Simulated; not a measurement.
## ZrB: the effect of functional

The system is ZrB.

```xyz
2
Lattice="0.0000 2.2775 2.2775 2.2775 0.0000 2.2775 2.2775 2.2775 0.0000" Properties=species:S:1:pos:R:3 pbc="T T T"
Zr    0.0000    0.0000    0.0000
B     2.2775    2.2775    2.2775
```

The cell isn't the ideal one: volume scaled by 0.94.

Alike in all runs:

* Program: an electronic-structure code
* Task: single point
* Potentials or basis: all-electron LAPW, scalar-relativistic
* Cutoff: 255 eV (chosen from the basis error)
* Basis error allowed: 0.001 eV/atom
* k mesh: 10 × 10 × 10
* Occupations: fermi-dirac, width 0.05 eV
* Spin: no spin polarisation

```tsv
functional	pressure (GPa)
LDA	43.5
PBEsol	?
r2SCAN	56.4
```

What does the run with functional PBEsol give?

Pressure 48.0 GPa.

Runs at the PBE level aren't shown here.

Time and hardware: 3 timed runs behind this (inputs of 2 atoms) took 4.6 to 6.4 s of wall time each, on one thread of Intel Xeon Platinum 8488C (Sapphire Rapids). The hosts were shared with other jobs. The program was a development build.
